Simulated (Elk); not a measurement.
## Mg K-edge absorption of TbMg

```xyz
2
Lattice="3.7989 0.0000 0.0000 0.0000 3.7989 0.0000 0.0000 0.0000 3.7989" Properties=species:S:1:pos:R:3 pbc="T T T"
Tb    1.8994    1.8994    1.8994
Mg    0.0000    0.0000    0.0000
```

Atoms are numbered in the order listed.

Structure from Materials Project entry mp-1635 (possibly hypothetical), not relaxed further.

Semilocal functionals without a Hubbard term describe localised f shells poorly; where the shell is localised, the real material differs.

Runs of this kind can end on a higher state of the open shell or of the magnetic order, so this needn't be the ground state of the method.

Spin–orbit coupling is left out, though it moves levels of the heavy atoms by tenths of an eV or more.

Level of theory: DFT, PBE, all-electron APW+lo, Dirac cores, scalar-relativistic bands in Elk 11.2.3 with local patches.

Settings: a Γ-centred 9×9×9 k mesh, Fermi–Dirac smearing of 0.272 eV, R·Kmax = 8 on the mean sphere radius, lmax = 10, spin-polarised from start moments Tb1 up, ending with a cell moment of 6.05 μB; Elk's stock basis has no local orbital for empty d or f shells, so empty levels can lie too high; no run of a second program bears this one out, and levels, gaps and moments can depend on Elk's basis and start.

The Mg 1s shell is put among the bands by a local orbital, and Im ε is summed over dipole transitions between independent particles: no core hole and no many-body shifts, Lorentzian width 0.27 eV, then smoothed by a Gaussian of σ = 0.45 eV. The mean is that of the xx, yy and zz components. Energies count from the threshold (the core level to the lowest empty state), 1255 eV on the Kohn–Sham scale; measured edges lie higher. Heights depend on the basis, and the smearing of the occupations adds weight just under the threshold. Peak positions grow less certain, by 1 to 2 eV, past some 12 eV over an onset, and fine ripples come from the finite k mesh.

(1) Where do the distinct peaks (prominence of 5 units or more within the range shown) of the orientation-averaged spectrum lie (height, with the largest as 100)?

(2) Tabulate the spectrum, scaled to 100 at the maximum of the mean.

## Answers

(1) 2.2 eV (43), 10.6 eV (100).

(2) 
```csv
E − threshold (eV),mean
-1.5,5
-0.7,14
0.1,29
0.9,35
1.7,41
2.5,41
3.3,27
4.1,23
4.9,35
5.7,47
6.5,56
7.3,63
8.0,78
8.8,83
9.6,89
10.4,100
11.2,97
12.0,99
12.8,94
13.6,77
14.4,67
15.2,52
16.0,41
16.8,35
17.6,40
```

Run time: the Elk run behind this (2 atoms in its input) took 4.4 min on one thread (processor not recorded).
